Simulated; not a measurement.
Gradients around a point defect in AlH3 with Sn replacing Al

Defect: Sn replacing Al, cell charge +1, 32 atoms; a supercell of AlH3 (space group R-3c) built from a structure deposited in the COD, with the ions relaxed around the defect (PBE).

Space group R-3:H (No. 148); a = 8.8618, c = 11.7744 Å, γ = 120.00°.

| site | Wyckoff | site symmetry | x | y | z |
| --- | --- | --- | --- | --- | --- |
| Sn | 3a | -3. | 0.0000 | 0.0000 | 0.0000 |
| Al2 | 9e | -1 | 0.1667 | 0.8333 | 0.3333 |
| Al5 | 3b | -3. | 0.0000 | 0.0000 | 0.5000 |
| Al6 | 9d | -1 | 0.8333 | 0.1667 | 0.1667 |
| H9 | 18f | 1 | 0.9810 | 0.1498 | 0.5828 |
| H10 | 18f | 1 | 0.5062 | 0.6709 | 0.5782 |
| H11 | 18f | 1 | 0.9912 | 0.6498 | 0.5877 |
| H12 | 18f | 1 | 0.8193 | 0.8204 | 0.2473 |

One atom of each set is listed; the run and its k-mesh use a cell of 32 atoms with edges of 6.45, 6.45, 6.45 Å.

All values are calculated (DFT, PBE, plane waves and PAW, scalar-relativistic, 420 eV cutoff, Γ-centred 3×3×3 k-points, Fermi–Dirac smearing 0.01 eV, cell charge +1), not measured.

C_Q = eQV_zz/h, which is 24.18 MHz for Q = 1 b and V_zz = 10²¹ V/m²; η = (V_xx − V_yy)/V_zz.

Moments used: Q(2H) = 2.858 mb; Q(27Al) = 146.6 mb. A dash for C_Q marks nuclei without such a moment.

The last gradient column comes from a run on the pure host: its own cell of 8 atoms at the same lattice, PBE, 9×9×9 k-points, ions relaxed with PBE. Small differences can come from the two k-meshes.

Task: What gradients do the nuclei at and around the defect feel?

Result: The run is not spin-polarised.

```json
{"site": "Sn", "atoms alike": "1", "distance (Å)": "0.00", "V_zz (10²¹ V/m²)": "-0.11", "η": "0.00", "C_Q (MHz)": "–", "V_zz (η) in the pure host": "Al 0.008 (0.00)"}
{"site": "H10", "atoms alike": "6", "distance (Å)": "1.84", "V_zz (10²¹ V/m²)": "1.07", "η": "0.29", "C_Q (MHz)": "0.074", "V_zz (η) in the pure host": "1.25 (0.17)"}
{"site": "H11", "atoms alike": "6", "distance (Å)": "3.10", "V_zz (10²¹ V/m²)": "1.18", "η": "0.20", "C_Q (MHz)": "0.082", "V_zz (η) in the pure host": "1.25 (0.17)"}
{"site": "Al6", "atoms alike": "3", "distance (Å)": "3.22", "V_zz (10²¹ V/m²)": "1.68", "η": "0.09", "C_Q (MHz)": "5.96", "V_zz (η) in the pure host": "0.008 (0.00)"}
{"site": "H12", "atoms alike": "6", "distance (Å)": "3.32", "V_zz (10²¹ V/m²)": "1.21", "η": "0.18", "C_Q (MHz)": "0.084", "V_zz (η) in the pure host": "1.25 (0.17)"}
{"site": "H9", "atoms alike": "6", "distance (Å)": "4.17", "V_zz (10²¹ V/m²)": "1.30", "η": "0.16", "C_Q (MHz)": "0.090", "V_zz (η) in the pure host": "1.25 (0.17)"}
{"site": "Al2", "atoms alike": "3", "distance (Å)": "4.43", "V_zz (10²¹ V/m²)": "-1.00", "η": "0.33", "C_Q (MHz)": "-3.53", "V_zz (η) in the pure host": "0.008 (0.00)"}
{"site": "Al5", "atoms alike": "1", "distance (Å)": "5.48", "V_zz (10²¹ V/m²)": "0.088", "η": "0.00", "C_Q (MHz)": "0.312", "V_zz (η) in the pure host": "0.008 (0.00)"}
```

Against the pure host, among the host's own atoms, the gradient tensor moves most on Al6 at 3.22 Å, by 1.68 along its most changed direction (V_zz from 0.008 to 1.68); on Al5, the farthest listed (5.48 Å), it moves by 0.08.

Away from the defect V_zz changes steadily on H from 1.07 at 1.84 Å to 1.30 at 4.17 Å.

The impurity has 6 H at 1.84 Å. Its isomer shift, from the density at the nucleus and a line fitted to measured compounds (rms miss 0.12 mm/s), is 0.87 mm/s against SnO₂, with ΔE_Q = 0.01 mm/s.

The defect repeats with the cell of 32 atoms, so it feels its images. Al6, Al2 and Al5 lie about as near to a second image as to the first, so V_zz and η there (zeros too) aren't those beside a lone defect. The relaxation keeps the site symmetry -3 of the start, so the impurity can't leave its site; a start off the site could end lower. A uniform background compensates the cell's charge. Without spin–orbit coupling (the program notes it for Sn) the gradients can shift by some per cent, and by up to a factor of two, as the program warns.

Of two timed runs behind this (inputs of 8 to 32 atoms), the shorter took 25 s of wall time and the longer 35 s, on one thread of Arm Neoverse N1 or Arm Neoverse V1. Launch command of the longer: `dft run input.yaml --threads 1 --pin off --max-ram 2560MiB --backend cpu --events-out ev --progress --plain --runs-dir out`. The machines were shared with other jobs. The program was a development build.
